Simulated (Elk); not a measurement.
The geometry is COD entry 1537611, unchecked; take it as a test cell.

A run on PrSb: DFT, PBE, all-electron APW+lo, Dirac cores, scalar-relativistic bands (Elk 11.2.3 with local patches). The input:

```
tasks
  0
  110
  115
  15

xctype
  20

rgkmax
  8.0

gmaxvr
  16.0

lmaxapw
  10

lmaxo
  7

lmaxi
  3

nrmtscf
  2.0

nempty
  8

epspot
  1e-06

epsengy
  1e-05

maxscl
  60

hmaxvr
  6.0

lradstp
  4

swidth
  0.003

mixtype
  0

beta0
  0.8

reducebf
  0.5

spinpol
  .true.

tforce
  .true.

sppath
  './'

avec
  0.00000000000 6.01027393937 6.01027393937
  6.01027393937 0.00000000000 6.01027393937
  6.01027393937 6.01027393937 0.00000000000

atoms
  2
  'Pr.in'
  1
  0.000000000000 0.000000000000 0.000000000000   0.000 0.000 -0.500
  'Sb.in'
  1
  0.500000000000 0.500000000000 0.500000000000   0.000 0.000 0.000

ngridk
  8 8 8
```

Sphere radii set in the species files: Sb 2.60, Pr 2.80 bohr.

Total energy and RMS change of the potential by loop (first and last loops):

| loop | E (Ha) | RMS ΔV (Ha) |
| --- | --- | --- |
| 1 | -15665.928229 | – |
| 2 | -16135.934925 | 4.95e+00 |
| 3 | -15182.270554 | 8.83e+00 |
| 4 | -15891.892874 | 8.41e+00 |
| 5 | -15642.412435 | 6.82e+00 |
| 53 | -16123.133443 | 3.69e+00 |
| 54 | -15499.869553 | 3.11e+00 |
| 55 | -15908.536772 | 3.16e+00 |
| 56 | -15597.484691 | 3.46e+00 |
| 57 | -15732.152390 | 5.27e+00 |
| 58 | -15533.638458 | 4.59e+00 |
| 59 | -16080.928590 | 3.46e+00 |
| 60 | -15558.567857 | – |

Messages:

```
Warning(linengy): could not find 1 linearisation energies in s.c. loop 3
Warning(rhonorm): total charge density incorrect for s.c. loop 3
 Calculated :    100.7285106
 Required   :    110.0000000
[...]
Warning(linengy): could not find 2 linearisation energies in s.c. loop 58
Warning(rhonorm): total charge density incorrect for s.c. loop 1
 Calculated :    862.6590404
 Required   :    110.0000000
```

Problem. Did this run give a result to trust?

Solution. No. The loop stopped after 60 iterations without meeting its targets: with linear mixing, beta0 = 0.8 the potential runs away or oscillates, and any warnings on linearisation energies follow from that.

The Elk run behind this (2 atoms in its input) lasted 5.8 min of wall time on one thread of Arm Neoverse N1. The command was `OMP_NUM_THREADS=1 elk`. The host was shared with other jobs, which can slow a run.
